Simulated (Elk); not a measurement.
**Doping SrAlGe through the nuclear charge of Al**

The nuclei carry fractional charges, and the cell as many electrons: an alchemical model of alloying.

The cell is held:

```
cell (Å)
  4.2965 0.0000 0.0000
  -2.1483 3.7209 0.0000
  0.0000 0.0000 4.7790
atom  nuclear charge  fractional position
  1  38.00  0.0000 0.0000 0.0000
  2  13.00  0.6667 0.3333 0.5000
  3  32.00  0.3333 0.6667 0.5000
```

The cell is Materials Project entry mp-13311, used as a structure alone.

Computed with Elk 11.2.3 (with local patches); functional LDA, scalar-relativistic. Settings: a Γ-centred 9×9×7 k mesh, Fermi–Dirac smearing of 0.054 eV, R·Kmax = 7.5, lmax = 8, sphere radii Sr 2.51, Al 2.12, Ge 2.32 bohr, no spin polarisation. Methods: all-electron APW+lo with Dirac cores.

Elk's basis wasn't converged run by run.

Atom 2 changes charge, and the electrons follow. A fractional atom takes the basis of the next heavier element. The Sr 3d5/2 level counts as depth below the Fermi level (valence top where gapped). N(EF) comes from the interpolated density of states, gaps from the mesh and a band path.

```
                              charges  gap (eV)  N(EF), interpolated DOS (states/eV/atom)  sphere electrons − Z, atom 2  interstitial electrons  Sr 3d5/2 (eV)
                           13.00 (Al)      0.00                                      0.48                        -1.893                   5.593         121.88
                        13.10 (Al–Si)      0.00                                      0.49                        -1.920                   5.625         121.89
                        13.20 (Al–Si)      0.00                                         ?                        -1.944                   5.655         121.89
host + 0.20 e on a uniform background      0.00                                      0.50                        -1.879                   5.733         121.98
```

**Question.** What belongs in the row "13.20 (Al–Si)", column "N(EF), interpolated DOS (states/eV/atom)"?

**Answer.** 0.51.

**Question.** Test the rigid-band picture on the row 13.10 (Al–Si).

**Answer.** It adds 0.10 electrons a cell. With a mean N(EF) of 1.45 states/eV a cell, rigid bands would move the Fermi level by +0.07 eV. The Sr 3d5/2 level deepens by +0.01 eV. The two needn't agree, since the added charge also shifts the potential at the watched atom.

Cost: 4 timed runs behind this (inputs of 3 atoms) took 1.8 to 2 min of wall time each, on one thread of Arm Neoverse V1. Launch command: `OMP_NUM_THREADS=1 elk`. The machines were shared, so the times are rough.
